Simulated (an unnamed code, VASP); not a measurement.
This is a calculation of TaN for VASP 6.6.1.

POSCAR

```
TaN
1.0
    2.9956224723      0.0000000000      0.0000000000
   -1.4978112361      2.5942851611      0.0000000000
    0.0000000000      0.0000000000      2.9395437670
Ta N
1 1
Direct
    0.0000000000      0.0000000000      0.5000000000
    0.6666666667      0.3333333333      0.0000000000
```

Contents of INCAR.step1:

```
PREC = Accurate
ENCUT = 520
ISMEAR = -1
SIGMA = 0.05
LREAL = False
LASPH = True
NELM = 60
NBANDS = 15
GGA = PE
ALGO = Normal
EDIFF = 1E-4
LWAVE = True
LCHARG = False
```

File INCAR.step2:

```
PREC = Accurate
ENCUT = 520
EDIFF = 1E-6
ISMEAR = -1
SIGMA = 0.05
LREAL = False
LASPH = True
NELM = 60
ALGO = Normal
ISIF = 2
LWAVE = False
LCHARG = False
METAGGA = R2SCAN
LMIXTAU = True
NBANDS = 15
ISTART = 1
```

KPOINTS

```
regular mesh
0
Gamma
  10 10 9
```

Potentials or basis: VASP PAW PBE potentials, release 64 (Ta_pv, N).

The run is started by

```sh
$ cat potpaw_PBE.64/Ta_pv/POTCAR potpaw_PBE.64/N/POTCAR > POTCAR
$ cp INCAR.step1 INCAR
$ mpirun -np 1 vasp_std > vasp.out
$ cp INCAR.step2 INCAR
$ mpirun -np 1 vasp_std > vasp.out
```

Task: Set up the same calculation for the unnamed code. Potentials there: unnamed-code PAW.

Result: As run (the cutoff follows the program's own potentials):

Contents of input.yaml:

```yaml
crystal:
  lattice:
    - [2.9956224723, 0.0, 0.0]
    - [-1.4978112361, 2.5942851611, 0.0]
    - [0.0, 0.0, 2.939543767]
  atoms:
    - { symbol: Ta, position: [0.0, 0.0, 0.5] }
    - { symbol: "N", position: [0.6666666667, 0.3333333333, 0.0] }
hamiltonian:
  xc: r2scan
  pseudopotentials: { kind: paw }
kpoints:
  mp_grid: { grid: [10, 10, 9] }
scf:
  occupations: { method: fermi_dirac, width: 0.05 }
output:
  forces: true
  stress: true
  eigenvalues: true
```

Potentials or basis: unnamed-code PAW.

Run with:

```bash
$ dft run input.yaml --threads 2 --pin off --max-ram 5632MiB --backend cpu --events-out ev --progress --plain --runs-dir out
```

Both were run:

|  | VASP | unnamed code | unnamed code less VASP |
| --- | --- | --- | --- |
| gap on the k mesh at the Fermi level (eV) | none | none | - |
| pressure (GPa) | -17.5 | -18.7 | -1.27 |
| largest component of the traceless stress (GPa) | 0.84 | 0.97 | +0.128 |

A gap of «none» marks a metal or a gap that the smearing closes. The two sets of potentials don't hold the same shells in valence.

Caveats: so large a pressure means that the cell lies far from this level's equilibrium, or that cutoff or potentials fall short (VASP); the potentials were made for another functional, which shifts forces and pressure (VASP); the PAW data sets come from PBE, with cores solved anew for the run's functional, which leaves a small shift of forces and pressure (unnamed code). Spin-orbit coupling is left out, which matters for the levels of Ta.

Time and hardware:

- unnamed code: 2.1 s of wall time on 2 threads of an AMD EPYC 7R13 (Zen 3), started by `dft run input.yaml --threads 2 --pin off --max-ram 5632MiB --backend cpu --events-out ev --progress --plain --runs-dir out`.

Each run was timed once on a host shared with other jobs, which can slow it. A run may also have computed things that aren't shown. The unnamed code was a development build.
